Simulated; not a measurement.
Theory: DFT PBE, scalar-relativistic, plane waves, PAW. All cells share a 420 eV cutoff and Γ-centred k meshes spaced at most 0.3 Å⁻¹ (0.19 for metals, 2π included).

All energies are static (0 K, no zero-point motion). Only the structures computed here compete, so a lower one can exist. Weakly bound directions are ill-defined at this level, which has no dispersion term (MnCl2 R-3m, MnCl2 R3m). Compounds of this kind are mostly antiferromagnets with correlated d electrons. The runs began with parallel moments and used no Hubbard U, so such a phase can lie too high, and one that is known to be stable (NiO, say) can come out unstable. Magnetic atoms first started from parallel or listed moments, and other orders weren't tried. The functional can misorder magnetic and non-magnetic phases.

Problem. Which of these relaxed structures of MnCl2 is the lowest in energy?
A.

```xyz
3
Lattice="1.8581 1.0728 6.7434 -1.8581 1.0728 6.7434 0.0000 -2.1455 6.7434" Properties=species:S:1:pos:R:3 pbc="T T T"
Mn    0.0000    0.0000    0.0000
Cl    0.0000    0.0000    5.3608
Cl    0.0000    0.0000   14.8693
```

B.

```xyz
3
Lattice="1.7781 1.0266 7.0455 -1.7781 1.0266 7.0455 0.0000 -2.0532 7.0455" Properties=species:S:1:pos:R:3 pbc="T T T"
Mn    0.0000    0.0000    0.0002
Cl    0.0000    0.0000    5.4904
Cl    0.0000    0.0000    8.6011
```

Solution. A. The R-3m (No. 166) one; the other lies 138 meV/atom higher.

Wall time of the runs, where recorded: PBE relaxation (2 atoms), 20 s on one thread; PBE cell relaxation (3 runs, 3 to 20 atoms), 3 to 3.8 min each on 1 to 4 threads. They ran on Arm Neoverse V1 or Arm Neoverse V2 (where recorded). This isn't a like-for-like benchmark. Some hosts were shared, and the program was a development build.
